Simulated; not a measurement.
**Piezoelectric tensor of BP at 11 GPa (stress–strain coefficients)**

Level of theory: DFT PBE, scalar-relativistic, plane waves, PAW. Settings: 420 eV plane-wave cutoff, Γ-centred 12×12×6 mesh, fixed occupations. No spin polarisation.

The cell, relaxed at 11 GPa:
```xyz
4
Lattice="3.1351 0.0000 0.0000 -1.5676 2.7151 0.0000 0.0000 0.0000 5.2026" Properties=species:S:1:pos:R:3 pbc="T T T"
B     1.5676    0.9050    2.6043
B     0.0000    1.8101    0.0030
P     1.5676    0.9050    4.5492
P     0.0000    1.8101    1.9479
```

Other phases may be more stable at this pressure. The bands were filled as in an insulator; under compression the gap may have closed between mesh points.

Question: Give the relaxed-ion proper piezoelectric stress tensor e_iJ (C/m², Voigt columns xx yy zz yz xz xy).

Answer:
```
x    0.000  0.000  0.000  0.000  0.119  0.000
y    0.000  0.000  0.000  0.119  0.000  0.000
z    0.155  0.155 -0.346  0.000  0.000  0.000
```
Signs follow the orientation of the cell as given.

Question: With the elastic constants (GPa, Voigt order)
C11 = 465.0, C12 = 88.8, C13 = 48.2, C22 = 465.0, C23 = 48.2, C33 = 526.5, C44 = 141.1, C55 = 141.1, C66 = 188.1 GPa; the others vanish.
find the strain coefficients d = e·C⁻¹ (pC/N).

Answer:
```
x    0.00  0.00  0.00  0.00  0.85  0.00
y    0.00  0.00  0.00  0.85  0.00  0.00
z    0.34  0.34 -0.72  0.00  0.00  0.00
```

This wurtzite form isn't the usual stable structure of the compound at low pressure.

Cost: 1 run of about 1.7 core-minutes, on AMD EPYC 9R45 (Zen 5) (shared hosts).